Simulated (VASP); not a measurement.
Crystal: GaAs.

```
As Ga
1.0
     3.99359    0.00000    0.00000
    -1.99680    3.45855    0.00000
     0.00000    0.00000    6.58611
As Ga
2 2
Direct
  0.66667 0.33333 0.87402
  0.33333 0.66667 0.37402
  0.66667 0.33333 0.49998
  0.33333 0.66667 0.99998
```

Measurements of this composition are mostly on another form, of space group No. 216.

| Item | Value |
| --- | --- |
| Program | VASP 6.6.1 |
| Task | relaxation of cell and atoms |
| Functional | PW91 |
| Potentials or basis | VASP PAW PBE potentials, release 64 (As, Ga_d) |
| Cutoff | 600 eV |
| k mesh | 8 × 8 × 4 |
| Occupations | fermi-dirac, width 0.05 eV |
| Spin | no spin polarisation |

At the start: pressure 2.8 GPa; volume 22.74 Å³/atom.

Problem. Where does the relaxation end?

Solution. Over 3 steps the energy falls by 8.4 meV/atom and the volume is 23.73 Å³/atom (+4.3 %); space group P6_3mc (No. 186, to 0.05 Å).

Step by step:
```
step  energy change (eV)  largest force (eV/Å)  pressure (GPa)  volume (Å³)
   1              0.0000                0.0155            2.84        90.97
   2             -0.0293                0.0168           -0.87        96.37
   3             -0.0334                0.0091           -0.01        94.91
```

Final structure:
```yaml
crystal:
  lattice:
    - [4.05110, 0.00000, 0.00000]
    - [-2.02555, 3.50836, 0.00000]
    - [0.00000, 0.00000, 6.67749]
  atoms:
    - { symbol: As, position: [0.66667, 0.33333, 0.87393] }
    - { symbol: As, position: [0.33333, 0.66667, 0.37393] }
    - { symbol: Ga, position: [0.66667, 0.33333, 0.50007] }
    - { symbol: Ga, position: [0.33333, 0.66667, 0.00007] }
```

Caveat: the PAW data sets were made with another functional, which shifts forces and pressure a little.

Run time: the PW91 cell relaxation behind this (4 atoms in its input) took 2 min of wall time on one MPI rank of Intel Xeon Platinum 8488C (Sapphire Rapids). Launch command: `mpirun -np 1 vasp_std > vasp.out`. The host was shared with other jobs.
